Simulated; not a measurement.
CrAgS2:

```xyz
4
Lattice="1.7487 1.0096 6.8270 -1.7487 1.0096 6.8270 0.0000 -2.0192 6.8270" Properties=species:S:1:pos:R:3 pbc="T T T"
Ag    0.0000    0.0000   17.2860
Cr    0.0000    0.0000    0.0000
S     0.0000    0.0000    5.4459
S     0.0000    0.0000   14.9245
```

| Item | Value |
| --- | --- |
| Program | unnamed code |
| Task | relaxation of cell and atoms |
| Functional | PBE |
| Dispersion | D4 |
| Potentials or basis | built-in PAW |
| Cutoff | 420 eV (not typed: the program's choice for these potentials) |
| k mesh | 9 × 9 × 9 |
| Occupations | fermi-dirac, width 0.05 eV |
| Spin | collinear spin, ferromagnetic start |
| Starting moments | [0.0, 3.0, 0.0, 0.0] μB |

At the start: volume 18.08 Å³/atom.

Q: Where does the relaxation end?

A: It ends after 5 steps and the volume is 17.61 Å³/atom (-2.6 %); space group R3m (No. 160, to 0.05 Å); moment 3.00 μB per cell.

Step by step:
```csv
step,energy change (eV),largest force (eV/Å),volume (Å³)
1,0.0000,0.5510,72.32
2,-0.0306,0.1373,70.73
3,-0.0321,0.0245,70.38
4,-0.0322,0.0045,70.43
5,-0.0317,0.0045,70.43
```

Final structure:
```
CELL_PARAMETERS angstrom
1.73632 1.00246 6.74406
-1.73632 1.00246 6.74406
0.00000 -2.00493 6.74406
ATOMIC_POSITIONS crystal
Ag 0.84564 0.84564 0.84564
Cr 0.99926 0.99926 0.99926
S 0.26633 0.26633 0.26633
S 0.72738 0.72738 0.72738
```

Caveat: the plane-wave basis is chosen anew once the cell has moved, so the energies of steps on either side of that aren't comparable; a cell with one magnetic atom can't hold antiferromagnetic order, which such compounds often take.

Time and hardware: the PBE+D4 cell relaxation behind this (4 atoms in its input) took 40 s on 2 threads of Intel Xeon 6975P-C (Granite Rapids), with a peak memory of 0.61 GiB. Command: `dft run input.yaml --threads 2 --pin off --max-ram 5632MiB --backend cpu --events-out ev --progress --plain --runs-dir out`. The host was shared, so the time is rough. The program was a development build.
